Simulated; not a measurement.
# KY3F10 — quadrupolar parameters

The cell is a measured structure from the Crystallography Open Database (COD) whose atoms were relaxed with PBE, the cell held.

```
CELL_PARAMETERS angstrom
0.00000 5.77195 5.77195
5.77195 0.00000 5.77195
5.77195 5.77195 0.00000
ATOMIC_POSITIONS crystal
K 0.75000 0.75000 0.75000
K 0.25000 0.25000 0.25000
Y 0.24039 0.75961 0.75961
Y 0.75961 0.24039 0.75961
Y 0.75961 0.24039 0.24039
Y 0.24039 0.75961 0.24039
Y 0.75961 0.75961 0.24039
Y 0.24039 0.24039 0.75961
F 0.88752 0.88752 0.88752
F 0.66256 0.11248 0.11248
F 0.88752 0.88752 0.33744
F 0.11248 0.66256 0.11248
F 0.33744 0.88752 0.88752
F 0.11248 0.11248 0.11248
F 0.88752 0.33744 0.88752
F 0.11248 0.11248 0.66256
F 0.83195 0.50000 0.50000
F 0.83195 0.50000 0.16805
F 0.50000 0.83195 0.16805
F 0.50000 0.83195 0.50000
F 0.16805 0.50000 0.50000
F 0.50000 0.16805 0.50000
F 0.50000 0.16805 0.83195
F 0.16805 0.50000 0.83195
F 0.16805 0.83195 0.50000
F 0.50000 0.50000 0.83195
F 0.50000 0.50000 0.16805
F 0.83195 0.16805 0.50000
```

Atom numbers follow the list; atoms alike are taken as one site, whose name carries the number of the first.

All values are calculated (DFT, PBE, plane waves and PAW, scalar-relativistic, 420 eV cutoff, Γ-centred 4×4×4 k-points, Fermi–Dirac smearing 0.02 eV), not measured.

V_zz is the principal component of the electric field gradient with the largest magnitude, η = (V_xx − V_yy)/V_zz and C_Q = eQV_zz/h. Directions are in the Cartesian axes of the cell vectors above, for the atom listed; none is given where the gradient is under 0.02 or η is above 0.95.

```tsv
site	first atom	first shell	V_zz (10²¹ V/m²)	η	direction of V_zz (x, y, z)
K	1	16 F at 2.75–3.20 Å	0.00	–	–
Y	3	8 F at 2.20–2.36 Å	4.17	0.00	1.00 0.00 0.00
F9	9	3 Y at 2.36 Å, 1 K at 2.75 Å	-2.13	0.00	0.58 0.58 0.58
F17	17	2 Y at 2.20 Å, angle 149°; also 2 K at 3.20 Å	5.19	0.31	0.00 -0.71 0.71
```

An axis of threefold or higher order runs through Y and F9, so V_zz lies along it and η is zero. K sits on a cubic site, where every gradient vanishes. At F17 V_zz runs parallel to the line that joins its two neighbours (within 1°).

Without spin–orbit coupling (the program notes it for Y) the gradients can shift by some per cent, and by up to a factor of two, as the program warns.

Time and hardware: a run of the calculation behind this (28 atoms in its input) took 72 s (wall time) on one thread of Intel Xeon Platinum 8259CL (Skylake/Cascade Lake). The command was `dft run input.yaml --threads 1 --pin off --max-ram 3072MiB --backend cpu --events-out ev --progress --plain --runs-dir out`. The host was shared, so the time is rough. The program was a development build.
